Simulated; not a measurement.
CsH: the effect of functional

The system is CsH.

```
Cs H
1.0
     0.00000    3.14491    3.14491
     3.14491    0.00000    3.14491
     3.14491    3.14491    0.00000
Cs H
1 1
Direct
  0.00000 0.00000 0.00000
  0.50000 0.50000 0.50000
```

The cell isn't the ideal one: volume scaled by 0.96.

Alike in all runs:

```yaml
Program: an electronic-structure code
Task: single point
Potentials_or_basis: all-electron LAPW, scalar-relativistic
Basis_error_allowed: 0.001 eV/atom
k_mesh: 7 × 7 × 7
Occupations: fermi-dirac, width 0.05 eV
Spin: no spin polarisation
```

Q: One run gave: gap on the mesh 2.19 eV; pressure -0.9 GPa. Which functional did it use?
A. PBEsol
B. r2SCAN
C. LDA

A: C.

```csv
functional,cutoff,gap on the mesh (eV),pressure (GPa)
LDA,101 eV (chosen from the basis error),2.19,-0.9
PBEsol,101 eV (chosen from the basis error),2.36,-0.2
r2SCAN,102 eV (chosen from the basis error),2.87,0.4
```

Caveats: spin-orbit coupling is left out, which moves the levels of the heavy elements; an odd mesh through Γ misses points on the zone boundary, where band edges often lie.

Wall-clock times with 2 atoms in the input: LDA single point, 2.1 s; PBEsol single point, 2.5 s; r2SCAN single point, 3.2 s. They ran on one thread of AMD EPYC 7R43 (Zen 3). The times give a sense of scale, and aren't a controlled comparison. The hosts were shared with other jobs. The program was a development build.
